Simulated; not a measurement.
Crystal: YbAl3.

```
Yb Al
1.0
     4.29210    0.00000    0.00000
     0.00000    4.29210    0.00000
     0.00000    0.00000    4.29210
Yb Al
1 3
Direct
  0.00000 0.00000 0.00000
  0.50000 0.00000 0.50000
  0.50000 0.50000 0.00000
  0.00000 0.50000 0.50000
```

The cell comes from a database or a generator and needn't be the stable form of this composition.

Base run:

| Quantity | Value |
| --- | --- |
| Program | unnamed code |
| Functional | LDA |
| Potentials or basis | all-electron LAPW, scalar-relativistic |
| Cutoff | 194 eV |
| Density cutoff | 774 eV |
| Basis error allowed | 0.002 eV/atom |
| k mesh | 6 × 6 × 6 |
| Occupations | fermi-dirac, width 0.05 eV |
| Spin | collinear spin, ferromagnetic start |
| Starting moments | [1.0, 0.0, 0.0, 0.0] μB |

Its results: pressure -7.0 GPa; net moment 0.00 μB per cell.

Task: The run is repeated on the same cell with these changes: functional from LDA to PBEsol. What comes out?

Result: Pressure -5.0 GPa; net moment 0.00 μB per cell.

PBEsol binds less tightly than LDA, so the same cell stands under more pressure.

Caveats: an open f shell can end in a state above the lowest.

Not every run made on this cell is shown here.

Wall times with 4 atoms in the input: LDA band structure, 12 s on 4 threads of Intel Xeon 6975P-C (Granite Rapids); PBEsol band structure, 26 s on 4 threads of Arm Neoverse V1. This isn't a like-for-like benchmark. The hosts were shared with other jobs. The program was a development build.
